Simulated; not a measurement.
LuBi:

```xyz
2
Lattice="0.0000 3.1020 3.1020 3.1020 0.0000 3.1020 3.1020 3.1020 0.0000" Properties=species:S:1:pos:R:3 pbc="T T T"
Bi    0.0000    0.0000    0.0000
Lu    3.1020    3.1020    3.1020
```

The cell comes from a database or a generator and needn't be the stable form of this composition.

Base run:

```yaml
Program: an electronic-structure code
Functional: PBEsol
Potentials_or_basis: built-in PAW
Cutoff: "420 eV (not typed: the program's choice for these potentials)"
k_mesh: 8 × 8 × 8
Occupations: fermi-dirac, width 0.05 eV
Spin: spin-orbit coupling, no magnetisation
```

Its results: band gap on the k mesh none (metal or under the smearing width); pressure -2.4 GPa.

Problem. The run is repeated on the same cell with these changes: spin from spin-orbit coupling, no magnetisation to no spin polarisation; potential files from those of the base run to others of the same set. What comes out?

Solution. Band gap on the k mesh none (metal or under the smearing width); pressure -1.9 GPa.

Caveats: the PAW data sets come from PBE, with cores solved anew for the run's functional, which leaves a small shift of forces and pressure; spin-orbit coupling is left out, which moves the levels of the heavy elements (some runs).

Wall time of the runs with 2 atoms in the input: PBEsol band structure, 2.6 s; PBEsol band structure with spin-orbit coupling, 15 s. They ran on 2 threads of Intel Xeon 6975P-C (Granite Rapids). The times give a sense of scale, and aren't a controlled comparison. The hosts were shared with other jobs. The program was a development build.
